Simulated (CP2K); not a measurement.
Runs of CP2K 2026.2 on MgO2. Symmetry: Pa-3, No. 205, cubic system. Conventional cell: a = 4.829 Å, b = 4.829 Å, c = 4.829 Å, α = 90.00°, β = 90.00°, γ = 90.00°. Mg (site symmetry -3) is surrounded by 6 O at 2.07 Å. O (site symmetry 3) is surrounded by 1 O at 1.50 Å. The cell is a database's computed one.

```csv
level,cutoff of the non-local correlation (Ry),gap on the mesh (eV),pressure (GPa),largest force (eV/Å)
revPBE,-,3.97,12.7,0.21
PBEsol,-,(d),(a),0.01
vdW-DF2,300,4.17,13.8,(b)
r2SCAN,-,4.48,3.9,0.25
PBE,-,3.90,9.4,0.21
LDA,-,3.66,0.6,-
PW91,-,3.94,9.1,(c)
```

Alike in all rows: task single point; potentials or basis POTENTIAL_UZH Mg GTH-PBE-q10, O GTH-PBE-q6; DZVP-MOLOPT-PBE-GTH basis; no spin polarisation; cell as given; k mesh 4 × 4 × 4; smearing fermi-dirac 0.05 eV.

Q: Fill in the values left out.

A: (a) 5.1; (b) 1.25; (c) 0.26; (d) 3.76.

Caveats: the basis of atomic orbitals isn't converged, which shifts pressures, moduli and gaps; the potentials were made for another functional, which shifts forces and pressure (some runs).

A k mesh can miss the band edges.

Time and hardware: 7 timed runs behind this (inputs of 12 atoms) took 41 s to 8.6 min of wall time each (median 53 s), on one thread of Arm Neoverse V2. For example: LDA single point, 41 s; r2SCAN single point, 8.6 min. Each time covers all that its run computed. The hosts were shared with other jobs, which can slow a run.
